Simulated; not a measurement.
## LaP under changes of volume

One of the cells (27.339 Å³/atom); the others are scaled copies at fixed shape and fractional positions:

```
La P
1.0
     0.00000    3.01250    3.01250
     3.01250    0.00000    3.01250
     3.01250    3.01250    0.00000
La P
1 1
Direct
  0.00000 0.00000 0.00000
  0.50000 0.50000 0.50000
```

| Quantity | Value |
| --- | --- |
| Program | unnamed code |
| Functional | r2SCAN |
| Potentials or basis | all-electron LAPW, scalar-relativistic |
| Cutoff | 152 eV (chosen from the basis error) |
| Basis error allowed | 0.001 eV/atom |
| k mesh | 8 × 8 × 8 |
| Occupations | fermi-dirac, width 0.05 eV |
| Spin | no spin polarisation |

```csv
volume (Å³/atom),energy over the lowest point (meV/atom),pressure (GPa)
25.699,51.10,7.6
26.245,28.62,5.5
26.792,13.02,3.6
27.339,3.67,1.9
27.886,0.00,0.3
28.432,?,?
28.979,7.67,-2.5
```

Question: What does the run at 28.432 Å³/atom give?

Answer: Energy over the lowest point 1.49 meV/atom; pressure -1.2 GPa.

Worked out: A Birch-Murnaghan fit of order 3 (a polynomial in V^(-2/3)) to the other rows has its minimum at 27.99 Å³/atom with B0 = V·E''(V) = 76 GPa and B' = 3.9. It gives 1.49 meV/atom at 28.432 Å³/atom, against the run's 1.49, and -dE/dV = -1.1 GPa, against -1.2.

Energies are extrapolated to zero smearing.

Timing: 7 timed runs behind this (r2SCAN single point; inputs of 2 atoms) took 3.3 to 4 s of wall time each (median 3.7 s), on 2 threads of AMD EPYC 7R43 (Zen 3). Launch command: `dft run input.yaml --threads 2 --pin off --max-ram 6144MiB --backend cpu --events-out ev --progress --plain --runs-dir out`. The hosts were shared with other jobs. The program was a development build.
